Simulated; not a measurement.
Runs of the program on NbTe2. The structure is trigonal, space group P-3m1 (No. 164). The conventional cell has a = 3.720 Å, b = 3.720 Å, c = 7.148 Å, α = 90.00°, β = 90.00°, γ = 120.00°. Te (site symmetry 3m) has 3 Nb at 2.81 Å as nearest neighbours. Around Nb (site symmetry -3m) lie 6 Te at 2.81 Å. Measurements of this composition are mostly on another form, of space group No. 12.

```csv
task,level,U,cell,k mesh,cutoff (eV),points for each segment of the path,hubbard projectors,double counting,mesh quality,gap on the mesh (eV),pressure (GPa),relaxed volume (Å³/atom),largest force (eV/Å)
relaxation of cell and atoms,r2SCAN,-,relaxed,8 × 8 × 4,500,-,-,-,not flagged,none,0.0,28.19,-
band structure,HSEsol,-,as given,4 × 4 × 2,420,4,-,-,coarse,none,-,-,(b)
band structure,HSE06,-,as given,4 × 4 × 2,420,4,-,-,coarse,none,-,-,0.22
band structure,PBEsol+U,Nb d U = 3 eV,as given,8 × 8 × 4,420,14,ortho-atomic (the default),fll (the default),not flagged,none,-2.8,-,(a)
relaxation of cell and atoms,PBEsol+D3(BJ),-,relaxed,8 × 8 × 4,420,-,-,-,not flagged,none,0.0,23.62,-
```

Alike in all rows: potentials or basis built-in PAW; no spin polarisation; smearing fermi-dirac 0.05 eV.

Question: Estimate the missing entries.

Answer: (a) 0.11; (b) 0.37.

Caveats: some runs use coarse meshes; the PAW data sets come from PBE, with cores solved anew for the run's functional, which leaves a small shift of forces and pressure; the plane-wave basis is chosen anew once the cell has moved, so the energies of steps on either side of that aren't comparable (some runs); this functional lacks dispersion, which binds the layers, so the pressure and a relaxed spacing across them are unreliable (some runs); U without spin polarisation on a metal has little footing (some runs); the U is typed as a test and isn't derived for this compound (some runs); the volume moved by over 15 % (some runs).

A k mesh can miss the band edges, and the runs leave out spin-orbit coupling on Nb, Te.

A gap of «none» marks a metal or a gap under the smearing width.

Not every run made on this cell is shown here.

Wall time of the runs with 3 atoms in the input: PBEsol+U band structure, 13 s; r2SCAN cell relaxation, 20 s; PBEsol+D3(BJ) cell relaxation, 26 s; HSE06 band structure, 2.7 min; HSEsol band structure, 4.4 min. They ran on 2 threads of various Arm Neoverse and Intel Xeon processors. Launch command: `dft run input.yaml --threads 2 --pin off --max-ram 5632MiB --backend cpu --events-out ev --progress --plain --runs-dir out`. Each time covers all that its run computed. The hosts were shared, so the times are rough. The program was a development build.
